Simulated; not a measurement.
Take a crystal in which Y has been replaced by Sc on all its sites, with the cell rescaled by a rough guess (in some cases also distorted within its space group) and nothing relaxed:

```yaml
crystal:
  lattice:
    - [4.60721, 0.00000, 0.00000]
    - [0.00000, 4.60721, 0.00000]
    - [0.00000, 0.00000, 4.60721]
  atoms:
    - { symbol: Sc, position: [0.00000, 0.50000, 0.50000] }
    - { symbol: Sc, position: [0.50000, 0.50000, 0.00000] }
    - { symbol: Sc, position: [0.50000, 0.00000, 0.50000] }
    - { symbol: Al, position: [0.00000, 0.00000, 0.00000] }
    - { symbol: C, position: [0.50000, 0.50000, 0.50000] }
```

Computed with DFT PBE, scalar-relativistic, plane waves, PAW.

Settings: cutoff 420 eV, Γ-centred mesh 8×8×8 on the computed 5-atom cell, Gaussian smearing of 0.10 eV; no spin polarisation.

What pressure does the cell carry?

The pressure is -5.8 GPa (positive in compression), so the cell would contract.

Is it a metal on this mesh?

Yes, a band crosses the Fermi level.

What is its energy against the elements in their standard states?

-0.577 eV/atom at this unrelaxed geometry, with the elements in the same functional.

Timing: 4 timed runs behind this took 1.9 to 8.8 s of wall time each, on one thread (processor not recorded). Of these: PBE single point, 8.7 s. The program was a development build.
